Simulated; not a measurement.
**GaN: N vacancy**

These are results of an electronic-structure code, DFT PBE, scalar-relativistic, plane waves, PAW, not measurements. (420 eV cutoff, 2×2×2 k-mesh, shifted by half a step, Gaussian smearing of 0.01 eV, collinear spin in charge 0, +2 alone)

Host crystal, relaxed:

```
Ga N
1.0
     3.21837    0.00000    0.00000
    -1.60919    2.78719    0.00000
     0.00000    0.00000    5.24317
Ga N
2 2
Direct
  0.66667 0.33333 0.49913
  0.33333 0.66667 0.99913
  0.66667 0.33333 0.87587
  0.33333 0.66667 0.37587
```

Supercell of 36 atoms, rows in host cell vectors: 1 2 -1; 1 -1 -1; -2 -1 -1. Atoms relax at the host's cell from a start displaced at random by 0.05 Å near the defect, so other minima may exist. The cell is small, so energies carry finite-size errors of tenths of an eV. The host's Kohn–Sham gap is 1.71 eV. Atoms are taken from and returned to the elements' standard states. Charged cells are corrected for image charges with the computed static dielectric tensor (mean 10.9) and aligned with the host's potential at far atoms (alignment terms reach 1.24 eV; the program doubts the alignment in some charges, where it is up to 1.24 eV). No band-filling term is added, and the Fermi level counts from the host's valence band top.

Defect: N vacancy set at (0.667, 0.333, 0.876) of the host cell. Before relaxation its nearest neighbours are 3 Ga at 1.97 Å, 1 Ga at 1.98 Å.

| charge | E_f at the valence band top (eV) | over the neutral state (eV) | moment (μB) | largest move (Å) | atoms near the site |
| --- | --- | --- | --- | --- | --- |
| +3 | 1.72 | -1.80 | 0.00 | 0.44 | 2 Ga at 2.33 Å, 1 Ga at 2.34 Å, 1 Ga at 2.41 Å |
| +2 | 1.62 | -1.90 | 1.00 | 0.23 | 1 Ga at 2.14 Å, 2 Ga at 2.15 Å, 1 Ga at 2.20 Å |
| +1 | 1.43 | -2.09 | 0.00 | 0.04 | 1 Ga at 1.98 Å, 2 Ga at 1.99 Å, 1 Ga at 2.00 Å |
| 0 | 3.53 | 0.00 | 1.00 | 0.06 | 3 Ga at 1.91 Å, 1 Ga at 1.93 Å |
| -1 | 5.98 | 2.45 | 0.00 | 0.13 | 3 Ga at 1.84 Å, 1 Ga at 1.86 Å |

Among the charges computed the stable one is +1 at the valence band top and stays so across the gap. In charge 0, -1 the extra carrier would gain by moving to a band edge of the host, so it isn't bound in the gap.

Timing: 8 of the runs behind this (inputs of 2 to 36 atoms) needed 4 s to 2.1 min of wall time each (median 50 s), on 1 to 4 threads of Intel Xeon 6975P-C (Granite Rapids) or Intel Xeon Platinum 8488C (Sapphire Rapids), where recorded. Among them: PBE single point (36 atoms), 6.8 s on 4 threads; PBE relaxation (5 runs, 35 atoms), 49 s to 2.1 min each on 4 threads. Launch command of the longest: `dft run input.yaml --threads 4 --pin off --max-ram 10240MiB --backend cpu --events-out ev --progress --plain --runs-dir out`. Each time covers all that its run computed. Some machines were shared, so the times are rough. The program was a development build.
